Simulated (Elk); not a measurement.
PbS (Galena): equation of state with LDA

The system is PbS (Galena).

```
CELL_PARAMETERS angstrom
0.00000 2.96575 2.96575
2.96575 0.00000 2.96575
2.96575 2.96575 0.00000
ATOMIC_POSITIONS crystal
Pb 0.00000 0.00000 0.00000
S 0.50000 0.50000 0.50000
```

```yaml
Program: Elk 11.2.3 (patched build)
Task: equation of state
Functional: LDA
Potentials_or_basis: APW+lo converged
rgkmax: 10
k_mesh: 8 × 8 × 8
Occupations: fermi-dirac, width 0.05 eV
Spin: no spin polarisation
```

* Equilibrium volume: 24.97 Å³/atom
* Bulk modulus: 64 GPa
* Pressure derivative of the bulk modulus: 4.0

Energy against volume, from the lowest point:
```csv
volume (Å³/atom),energy (meV/atom)
24.521,1.61
25.042,0.00
25.564,2.64
26.086,9.13
26.607,19.09
27.129,32.18
27.651,48.06
```

All runs of the series together: 2.6 min on 2 threads of Intel(R) Xeon(R) 6975P-C (Granite Rapids), on a shared host.

Spin-orbit coupling is left out, which matters for the levels of Pb. LDA usually gives volumes a few per cent too small.
